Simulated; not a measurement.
## NbTe2 under changes of volume

One of the cells (28.563 Å³/atom); the others are scaled copies at fixed shape and fractional positions:

```
Te Nb
1.0
     3.72046    0.00000    0.00000
    -1.86023    3.22202    0.00000
     0.00000    0.00000    7.14827
Te Nb
2 1
Direct
  0.33333 0.66667 0.25437
  0.66667 0.33333 0.74563
  0.00000 0.00000 0.00000
```

Measurements of this composition are mostly on another form, of space group No. 12.

- Program: an electronic-structure code
- Functional: r2SCAN
- Potentials or basis: all-electron LAPW, scalar-relativistic
- Cutoff: 218 eV (chosen from the basis error)
- Basis error allowed: 0.002 eV/atom
- k mesh: 8 × 8 × 4
- Occupations: fermi-dirac, width 0.05 eV
- Spin: no spin polarisation

| volume (Å³/atom) | energy over the lowest point (meV/atom) | pressure (GPa) | largest force (eV/Å) |
| --- | --- | --- | --- |
| 26.849 | 20.23 | 4.8 | 0.706 |
| 27.421 | ? | ? | ? |
| 27.992 | 0.45 | 1.0 | 0.162 |
| 28.563 | 0.00 | -0.6 | 0.081 |
| 29.134 | 5.03 | -2.1 | 0.307 |
| 29.706 | 14.94 | -3.4 | 0.517 |
| 30.277 | 29.30 | -4.5 | 0.713 |

Task: What does the run at 27.421 Å³/atom give?

Result: Energy over the lowest point 6.95 meV/atom; pressure 2.8 GPa; largest force 0.424 eV/Å.

Worked out: A Birch-Murnaghan fit of order 3 (a polynomial in V^(-2/3)) to the other rows has its minimum at 28.32 Å³/atom with B0 = V·E''(V) = 79 GPa and B' = 4.2 at fixed shape and positions, which overstates the stiffness. It gives 6.96 meV/atom at 27.421 Å³/atom, against the run's 6.95, and -dE/dV = 2.7 GPa, against 2.8.

Energies are extrapolated to zero smearing.

Run times: 6 timed runs behind this (r2SCAN single point; inputs of 3 atoms) took 16 to 17 s of wall time each (median 17 s), on 2 threads of Arm Neoverse V1. Launch command: `dft run input.yaml --threads 2 --pin off --max-ram 8192MiB --backend cpu --events-out ev --progress --plain --runs-dir out`. The hosts were shared, and the program was a development build.
